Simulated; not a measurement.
**SnH₁₀Cl₄O₅: field gradients at two levels of theory**

Cell: a computed structure from the Materials Project (it need not be an observed phase), taken as it stands.

```cif
data_SnH10Cl4O5
_symmetry_space_group_name_H-M 'C2/c'
_symmetry_Int_Tables_number 15
_cell_length_a 12.4912
_cell_length_b 10.0952
_cell_length_c 8.7759
_cell_angle_alpha 90.000
_cell_angle_beta 103.349
_cell_angle_gamma 90.000
loop_
_atom_site_label
_atom_site_type_symbol
_atom_site_symmetry_multiplicity
_atom_site_Wyckoff_symbol
_atom_site_fract_x
_atom_site_fract_y
_atom_site_fract_z
Sn Sn 4 e 0.5000 0.7546 0.2500
H3 H 8 f 0.7185 0.1358 0.2394
H5 H 8 f 0.5967 0.1856 0.2214
H6 H 8 f 0.6149 0.9884 0.3296
H7 H 8 f 0.6123 0.9135 0.5020
H10 H 8 f 0.5247 0.3670 0.3401
Cl23 Cl 8 f 0.8880 0.0992 0.0706
Cl25 Cl 8 f 0.6389 0.7724 0.0981
O31 O 8 f 0.6416 0.1074 0.2034
O33 O 8 f 0.5797 0.9204 0.3864
O34 O 4 e 0.5000 0.3081 0.2500
```

One atom of each set is listed; the run and its k-mesh use a cell of 40 atoms with edges of 8.03, 8.03, 8.78 Å.

First run. All values are calculated (DFT, PBE, plane waves and PAW, scalar-relativistic, 420 eV cutoff, Γ-centred 3×3×3 k-points, Fermi–Dirac smearing 0.02 eV), not measured.

| site | V_zz (10²¹ V/m²) | η |
| --- | --- | --- |
| Sn | -5.06 | 0.49 |
| H3 | 3.75 | 0.08 |
| H5 | 2.92 | 0.11 |
| H6 | 2.69 | 0.16 |
| H7 | 2.76 | 0.17 |
| H10 | 3.81 | 0.11 |
| Cl23 | 19.72 | 0.07 |
| Cl25 | 19.13 | 0.11 |
| O31 | -11.60 | 0.97 |
| O33 | -14.95 | 0.41 |
| O34 | -14.29 | 0.75 |

Second run. The same atoms and settings, except that the functional is r2SCAN and the cutoff is 500 eV.

Question: Given the first result, estimate the second.

Answer: 

| site | V_zz | η | change of V_zz |
| --- | --- | --- | --- |
| Sn | -5.00 | 0.45 | +0.06 |
| H3 | 3.66 | 0.09 | -0.09 |
| H5 | 2.82 | 0.12 | -0.10 |
| H6 | 2.59 | 0.16 | -0.10 |
| H7 | 2.65 | 0.18 | -0.11 |
| H10 | 3.73 | 0.12 | -0.08 |
| Cl23 | 19.01 | 0.07 | -0.71 |
| Cl25 | 18.40 | 0.10 | -0.73 |
| O31 | -12.08 | 0.96 | -0.48 |
| O33 | -15.20 | 0.42 | -0.25 |
| O34 | -14.75 | 0.74 | -0.46 |

The largest change of V_zz is on Cl25, from 19.13 to 18.40. In per cent, |V_zz| changes by -1 on Sn, -4 to -2 on H, -4 on Cl, +2 to +4 on O (all sites that start above 0.5). Isomer shifts (Sn against SnO₂, from the density at the nucleus and a line fitted to measured compounds for each functional; the lines scatter by about 0.1 mm/s, so smaller changes between functionals mean little): Sn 0.46 → 0.45 mm/s.

Without spin–orbit coupling (the program notes it for Sn) the gradients can shift by some per cent, and by up to a factor of two, as the program warns. The lattice is static: at room temperature water may turn and average the couplings of its hydrogen.
For the second run: The largest force is 0.6 eV/Å, so the atoms aren't at the calculated equilibrium and relaxing them would move these values. With these PAW files V_zz is typically within 2 to 3 % of all-electron values, but misses above 10 % occur on Sn.

Of two timed runs behind this (inputs of 40 atoms), the shorter took 90 s of wall time and the longer 3.1 min, on one thread of Arm Neoverse V1. Launch command: `dft run input.yaml --threads 1 --pin off --max-ram 2560MiB --backend cpu --events-out ev --progress --plain --runs-dir out`. The hosts were shared, and the program was a development build.
